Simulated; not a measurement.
LiAg

**The experiment.** The Crystallography Open Database holds a cell as deposited of cubic LiAg (space group Pm-3m), temperature not stated (1963): a = 3.168 Å, 15.90 Å³/atom.

Method: PBE, scalar-relativistic; no spin polarisation; PAW, 420 eV, 10×10×10 k-mesh, Gaussian smearing of 0.05 eV; PAW files: the program's generated set soft_2.

```xyz
2
Lattice="3.1695 0.0000 0.0000 0.0000 3.1695 0.0000 0.0000 0.0000 3.1695" Properties=species:S:1:pos:R:3 pbc="T T T"
Li    0.0000    0.0000    0.0000
Ag    1.5847    1.5847    1.5847
```

The chain of runs began from a cell as deposited in COD, expanded in volume.

The cell above was scaled in volume, its shape and atoms being fixed by the lattice's symmetry. Energies are counted from the cell above.

The cell is relaxed to zero pressure at this level.

| V (Å³/atom) | ΔE (meV/atom) | P from the stress (GPa) |
| --- | --- | --- |
| 15.283 | 3.52 | 1.89 |
| 15.601 | 0.82 | 0.88 |
| 15.920 | 0.00 | 0.00 |
| 16.238 | 0.80 | -0.78 |
| 16.556 | 3.07 | -1.49 |

Q: Do the energies and the pressures agree? Compare −ΔE/ΔV between neighbouring points (1 meV/Å³ = 0.1602 GPa) with the mean of their pressures.

A: 
```
interval (Å³/atom)  −ΔE/ΔV (GPa)  mean P (GPa)
    15.28 to 15.60           1.4           1.4
    15.60 to 15.92           0.4           0.4
    15.92 to 16.24          -0.4          -0.4
    16.24 to 16.56          -1.1          -1.1
```
They differ by 0.03 GPa at most.

Q: What do the two routes give for V0, B0 and B0′?

A: A third-order Birch–Murnaghan fit of the energies: V0 = 15.92 Å³/atom, B0 = 41 GPa, B0′ = 5.1. A polynomial of P in ln V, with B = −dP/d ln V at P = 0: V0 = 15.92 Å³/atom, B0 = 41 GPa, B0′ = 4.9.

B0·V0 = 41.3 GPa × 15.92 Å³ = 4.11 eV/atom sets the scale: near the minimum ΔE ≈ ½ B0 V0 x², with x = V/V0 − 1, and a pressure of 0.4 GPa squeezes the volume by about 1 %. At the ends of the curve: x = −4.0 % predicts 3.2 meV/atom and the run gives 3.5; x = +4.0 % predicts 3.3 meV/atom and the run gives 3.1. The curve is steeper than the parabola on the compressed side and flatter on the expanded side: the bulk modulus rises with pressure.

**Against experiment.** PBE gives 3.169 Å and 15.92 Å³/atom, +0.1 % in volume (+0.0 % in length) from the database's cell. Agreement this close is partly luck: the calculation is for a static lattice, the crystal has zero-point motion and thermal expansion, roughly 1.9 to 4.7 % in volume at 300 K (room temperature assumed) by Grüneisen's rule, γ·3k_BT/(B0·V0) with γ of 1 to 2.5. The run is a metal.

Time and hardware: 5 of the runs behind this (PBE single point; inputs of 2 atoms) took 0.97 to 7.6 s of wall time each (median 1 s), on 2 threads of Arm Neoverse V1. Launch command: `dft run input.yaml --threads 2 --pin off --max-ram 2662MiB --backend cpu --events-out ev --progress --plain --runs-dir out`. The hosts were shared, so the times are rough. The program was a development build.
